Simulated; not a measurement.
**Li3AlH6 with yttrium replacing Al: gradients before and after relaxing the atoms**

Start: a supercell of Li3AlH6 (space group R-3) built from a COD entry, with all atoms left at the host's positions.

```cif
data_Li12YAl3H24
_symmetry_space_group_name_H-M 'R-3:H'
_symmetry_Int_Tables_number 148
_cell_length_a 8.0712
_cell_length_b 8.0712
_cell_length_c 19.0260
_cell_angle_alpha 90.000
_cell_angle_beta 90.000
_cell_angle_gamma 120.000
loop_
_atom_site_label
_atom_site_type_symbol
_atom_site_symmetry_multiplicity
_atom_site_Wyckoff_symbol
_atom_site_fract_x
_atom_site_fract_y
_atom_site_fract_z
Li1 Li 18 f 0.3983 0.2909 0.2289
Li2 Li 18 f 0.7316 0.9576 0.3956
Y Y 3 a 0.0000 0.0000 0.0000
Al14 Al 3 b 0.0000 0.0000 0.5000
Al15 Al 6 c 0.0000 0.0000 0.7500
H17 H 18 f 0.0276 0.8333 0.3003
H18 H 18 f 0.6943 0.1666 0.1337
H29 H 18 f 0.9762 0.1582 0.9450
H30 H 18 f 0.9762 0.1582 0.4450
```

One atom of each set is listed; the run and its k-mesh use a cell of 40 atoms with edges of 7.87, 7.87, 7.87 Å.

Level of theory: DFT, PBE, plane waves and PAW, scalar-relativistic, 420 eV cutoff, Γ-centred 3×3×3 k-points, Fermi–Dirac smearing 0.01 eV.

The largest force at the start is 4.3 eV/Å. Relaxing the ions at fixed cell moves them by 0.432 Å at most (atom 29, H) and 0.201 Å rms.

```
site  moved (Å)                   first shell before                    first shell after  V_zz before (10²¹ V/m²)  η before
 Li1      0.216                   6 H at 1.89–2.12 Å                   6 H at 1.83–2.12 Å                   -0.084      0.82
 Li2      0.048                   6 H at 1.89–2.12 Å                   6 H at 1.83–2.15 Å                   -0.071      0.40
   Y      0.000                        6 H at 1.73 Å                        6 H at 2.10 Å                    -6.23      0.00
Al14      0.000                        6 H at 1.73 Å                        6 H at 1.74 Å                    -0.36      0.00
Al15      0.051                        6 H at 1.75 Å                   6 H at 1.73–1.77 Å                     0.65      0.00
 H17      0.105  1 Al at 1.75 Å, 3 Li at 1.89–2.12 Å  1 Al at 1.77 Å, 3 Li at 1.91–2.12 Å                     0.61      0.11
 H18      0.085  1 Al at 1.75 Å, 3 Li at 1.89–2.12 Å  1 Al at 1.73 Å, 3 Li at 1.83–2.03 Å                     0.61      0.11
 H29      0.432   1 Y at 1.73 Å, 3 Li at 1.95–2.05 Å   3 Li at 1.83–2.05 Å, 1 Y at 2.10 Å                     1.11      0.11
 H30      0.126  1 Al at 1.73 Å, 3 Li at 1.95–2.05 Å  1 Al at 1.74 Å, 3 Li at 1.86–2.15 Å                     0.64      0.19
```

**Question.** How do the gradients change?

**Answer.** 

```json
{"site": "Li1", "V_zz after": "0.088", "η after": "0.68", "change of V_zz": "–"}
{"site": "Li2", "V_zz after": "-0.11", "η after": "0.69", "change of V_zz": "-0.04"}
{"site": "Y", "V_zz after": "-11.48", "η after": "0.00", "change of V_zz": "-5.25"}
{"site": "Al14", "V_zz after": "-0.31", "η after": "0.00", "change of V_zz": "+0.05"}
{"site": "Al15", "V_zz after": "0.83", "η after": "0.00", "change of V_zz": "+0.18"}
{"site": "H17", "V_zz after": "0.57", "η after": "0.19", "change of V_zz": "-0.04"}
{"site": "H18", "V_zz after": "0.70", "η after": "0.06", "change of V_zz": "+0.09"}
{"site": "H29", "V_zz after": "0.37", "η after": "0.21", "change of V_zz": "-0.74"}
{"site": "H30", "V_zz after": "0.61", "η after": "0.36", "change of V_zz": "-0.03"}
```

The largest change of V_zz along a kept axis is on Y, from -6.23 to -11.48. In per cent, |V_zz| changes by +84 on Y, +29 on Al, -67 to +15 on H (all sites that start above 0.5). Where |V_zz| stays above 0.1 and the axes keep their order, η moves most on H30, from 0.19 to 0.36. On Li1 the largest principal value lies along another axis in the second run, so the two V_zz can't be compared directly. The host's own positions weren't relaxed first, so part of the change far from the defect can be the host's relaxation.

The defect repeats with the cell of 40 atoms, so it feels its images: sites between two images don't show the values beside a lone defect, and zeros or small values of η there can come from the images' arrangement. Al, H and Li carry a gradient in the pure host already, so the values there aren't the defect's effect alone. Without spin–orbit coupling (the program notes it for Y) the gradients can shift by some per cent, and by up to a factor of two, as the program warns. With these PAW files V_zz is typically within 2 to 3 % of all-electron values, but misses above 10 % occur on Li.
Before: The cell keeps the host's lattice, where the PBE pressure is 8 GPa. The neighbours have not yet relaxed around the defect (largest force 4.3 eV/Å), so the values at and beside it are those of a strained start, not of the defect in a real crystal.
After: The relaxation keeps the site symmetry -3 of the start, so the impurity can't leave its site; a start off the site could end lower.

Time and hardware: of two timed runs behind this (inputs of 40 atoms), the shorter needed 12 s of wall time and the longer 42 s, on one thread of Intel Xeon 6975P-C (Granite Rapids). Launch command: `dft run input.yaml --threads 1 --pin off --max-ram 2560MiB --backend cpu --events-out ev --progress --plain --runs-dir out`. The machines were shared, so the times are rough. The program was a development build.
